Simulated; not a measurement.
Runs of the program on AlAs. Symmetry: Fm-3m, No. 225, cubic system. The conventional cell has a = 5.297 Å, b = 5.297 Å, c = 5.297 Å, α = 90.00°, β = 90.00°, γ = 90.00°. Around As (site symmetry m-3m) lie 6 Al at 2.65 Å. Around Al (site symmetry m-3m) lie 6 As at 2.65 Å. Measurements of this composition are mostly on another form, of space group No. 216.

```csv
task,level,cell,k mesh,atoms under strain,gap on the mesh (eV),pressure (GPa),relaxed volume (Å³/atom)
relaxation of cell and atoms,BLYP+D3(BJ),relaxed,9 × 9 × 9,-,none,0.0,(a)
phonons,LDA,as given,7 × 7 × 7,-,none,-,-
elastic constants,LDA,as given,7 × 7 × 7,relaxed,none,-4.0,-
relaxation of cell and atoms,BLYP+D4,relaxed,9 × 9 × 9,-,none,0.0,18.08
```

Alike in all rows: potentials or basis built-in PAW; no spin polarisation; cutoff (eV) 420; smearing fermi-dirac 0.05 eV.

Q: Estimate the missing entries.

A: (a) 17.83.

Caveats: the PAW data sets come from PBE, with cores solved anew for the run's functional, which leaves a small shift of forces and pressure; the plane-wave basis is chosen anew once the cell has moved, so the energies of steps on either side of that aren't comparable (some runs); pairwise dispersion overbinds metals, which lowers pressure and volume (some runs); the cell is more than 3 GPa from zero pressure, which shifts response properties (some runs); elastic constants of metals need much finer meshes, so these are rough (some runs).

A k mesh can miss the band edges, and the runs leave out spin-orbit coupling on As.

A gap of «none» marks a metal or a gap under the smearing width.

Runs at the PBE level aren't shown here.

Wall time of the runs: LDA phonon run, 3.5 s; BLYP+D3(BJ) cell relaxation (2 atoms), 3.8 s; LDA elastic-constant run (2 atoms), 3.8 s; BLYP+D4 cell relaxation (2 atoms), 4.2 s. They ran on 2 threads of Arm Neoverse V1. Launch command: `dft run input.yaml --threads 2 --pin off --max-ram 5632MiB --backend cpu --events-out ev --progress --plain --runs-dir out`. This isn't a like-for-like benchmark. The hosts were shared with other jobs. The program was a development build.
